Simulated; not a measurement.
Runs of the program on LaSb. The structure is cubic, space group Fm-3m (No. 225). The conventional cell has a = 6.490 Å, b = 6.490 Å, c = 6.490 Å, α = 90.00°, β = 90.00°, γ = 90.00°. Around La (site symmetry m-3m) lie 6 Sb at 3.25 Å. Around Sb (site symmetry m-3m) lie 6 La at 3.25 Å.

```csv
task,level,cell,k mesh,cutoff (eV),smearing,gap on the mesh (eV),pressure (GPa),relaxed volume (Å³/atom)
single point,PBEsol,as given,7 × 7 × 7,163,gaussian 0.05 eV,none,-0.9,-
phonons,LDA,as given,5 × 5 × 5,174,fermi-dirac 0.05 eV,none,-,-
relaxation of cell and atoms,LDA,relaxed,7 × 7 × 7,-,fermi-dirac 0.05 eV,-,0.0,32.82
relaxation of cell and atoms,PBEsol+D3(BJ),relaxed,7 × 7 × 7,-,fermi-dirac 0.05 eV,-,0.0,32.27
relaxation of cell and atoms,revPBE+D4,relaxed,7 × 7 × 7,-,fermi-dirac 0.05 eV,-,0.0,(b)
relaxation of cell and atoms,BLYP,relaxed,7 × 7 × 7,-,fermi-dirac 0.05 eV,-,0.0,37.18
band structure,PBEsol,as given,7 × 7 × 7,163,fermi-dirac 0.05 eV,-,-0.9,-
relaxation of cell and atoms,revPBE+D3(BJ),relaxed,7 × 7 × 7,-,fermi-dirac 0.05 eV,-,0.0,(a)
```

Alike in all rows: potentials or basis all-electron LAPW, scalar-relativistic; no spin polarisation; basis error allowed 0.001 eV/atom.

Problem. Estimate the missing entries.

Solution. (a) 33.42; (b) 34.00.

Caveats: the k mesh is thin for a metal, which can move the energy by tens of meV per atom (some runs); a metal's response needs a denser mesh (some runs); spin-orbit coupling is left out, which moves the levels of the heavy elements (some runs).

A k mesh can miss the band edges, and the runs leave out spin-orbit coupling on La, Sb.

A gap of «none» marks a metal or a gap under the smearing width.

Runs at the PBE level aren't shown here.

Cost: 8 timed runs behind this took 3.4 to 14 s of wall time each (median 8.7 s), on 2 threads of AMD EPYC 9R45 (Zen 5) or Arm Neoverse V1. Of these: revPBE+D3(BJ) cell relaxation, 3.4 s; PBEsol single point, 3.4 s; PBEsol band structure, 7.3 s; revPBE+D4 cell relaxation, 10 s; LDA cell relaxation, 12 s; BLYP cell relaxation, 14 s. Each time covers all that its run computed. The hosts were shared, so the times are rough. The program was a development build.
